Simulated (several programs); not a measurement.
**SnSeS (P3m1) from semi-empirical methods to plane-wave DFT**

A 3-atom cell of SnSeS (P3m1) from a materials database, relaxed with r2SCAN+rVV10 in the unnamed code, was computed with several methods. The symmetry is P3m1 (No. 156, trigonal); a = 3.744 Å, c = 6.097 Å in the conventional setting, 24.67 Å³ an atom. Around Sn lie 3 S at 2.60 Å and 3 Se at 2.68 Å; around Se lie 3 Sn at 2.68 Å; around S lie 3 Sn at 2.60 Å. Spin-unpolarised throughout; all numbers are computed.

```xyz
3
Lattice="3.7436 0.0000 0.0000 -1.8718 3.2420 0.0000 0.0000 0.0000 6.0968" Properties=species:S:1:pos:R:3 pbc="T T T"
Sn    0.0000    2.1613    0.0478
Se    0.0000    0.0000    4.5526
S     1.8718    1.0807    1.4965
```

Gaps and times are for a single point on this cell; volume and bulk modulus come from each method's own relaxation or energy curve at fixed shape, which is too stiff where a cell has free coordinates or axes. Times are rough, from shared hosts (Arm Neoverse V1; Arm Neoverse V2), and each method has its own mesh and cell size. A double dagger marks a value from a curve with shape and coordinates held. A star marks a curve whose lowest point is an end point. PM6 (MOPAC), PM7 (MOPAC), GFN1-xTB (tblite), GFN2-xTB (tblite) treat a cluster of cells at its zone centre, which samples few k points: where these miss a band edge, the gap comes out too large for that reason alone. Gaps from k meshes are read at a limited set of points (mesh, symmetry points, PBE's band edges), so each method's own least gap may be somewhat smaller. xTB and the PM methods were fitted mostly to molecules, and can miss a solid's gap by electronvolts. Minimal bases can be far off for gaps. Times of the plane-wave ladder aren't listed, since it ran on unlike processors and cards. Curves at held shape can't give the bulk modulus of a layered or molecular crystal, so none is listed. GLLB-SC's gap includes the derivative discontinuity. G0W0 is at finite bands, cutoff and mesh. d marks a direct gap, i an indirect one (no mark: not told apart), a dash a value that wasn't computed or didn't pass its checks.

| method | kind | gap (eV) | own volume (Å³/atom) | bulk modulus (GPa) | atoms computed | processor time |
| --- | --- | --- | --- | --- | --- | --- |
| PBE-D3(BJ) | semilocal | – | 24.05 | – | 3 | – |
| r2SCAN+rVV10 | semilocal | – | 24.67 | – | 3 | – |
| PBE-D4 | semilocal | – | 24.00 | – | 3 | – |
| light PBE (260 eV and a coarse mesh) | light plane-wave | 0.92 i | – | – | 3 | 2.1 s |
| GFN1-xTB (tblite) | tight binding | 1.28 | 22.41*‡ | – | cluster | – |
| PM6 (MOPAC) | semi-empirical | 4.84 | – | – | cluster | – |
| PM7 (MOPAC) | semi-empirical | 4.94 | – | – | cluster | – |
| PBE/SZV (CP2K) | small basis | 1.13 d | 27.43*‡ | – | 3 | – |
| GFN2-xTB (tblite) | tight binding | 0.42 | – | – | cluster | – |
| PBE/single zeta (GPAW) | small basis | 0.96 d | – | – | 3 | – |
| PBE | semilocal | 0.92 i | – | – | 3 | – |
| LDA | semilocal | 0.76 i | – | – | 3 | – |
| PBE/DZVP (CP2K) | small basis | 0.91 i | 26.26‡ | – | 3 | – |
| r2SCAN | semilocal | 1.22 i | – | – | 3 | – |
| GLLB-SC (GPAW) | model potential | 1.76 | – | – | 3 | – |
| PBE+SOC | semilocal | 0.80 i | – | – | 3 | – |
| LC-ωPBE | hybrid | 6.07 i | – | – | 3 | – |
| HSE06 | hybrid | 1.62 i | – | – | 3 | – |
| PBE0 | hybrid | 2.29 i | – | – | 3 | – |
| G0W0@PBE (140 eV screening cutoff) | many-body | 1.58 | – | – | 3 | – |
| G0W0@LDA (140 eV screening cutoff) | many-body | 1.43 | – | – | 3 | – |
| DDH-PBE0 | hybrid | 1.51 i | – | – | 3 | – |
| G0W0@HSE06 (140 eV screening cutoff) | many-body | 1.94 | – | – | 3 | – |
| HSE06+SOC | hybrid | 1.48 i | – | – | 3 | – |
| G0W0@r2SCAN (210 eV screening cutoff) | many-body | 1.75 | – | – | 3 | – |

Against HSE06 (1.62 eV) and with closed or daggered gaps left aside, the nearest gap at the points sampled is that of G0W0@PBE (140 eV screening cutoff) (-0.04 eV) and the farthest that of LC-ωPBE (+4.45 eV). HSE06 is only a yardstick of convenience, and nearness to it can be luck.

Only the rows marked +SOC include spin-orbit coupling.
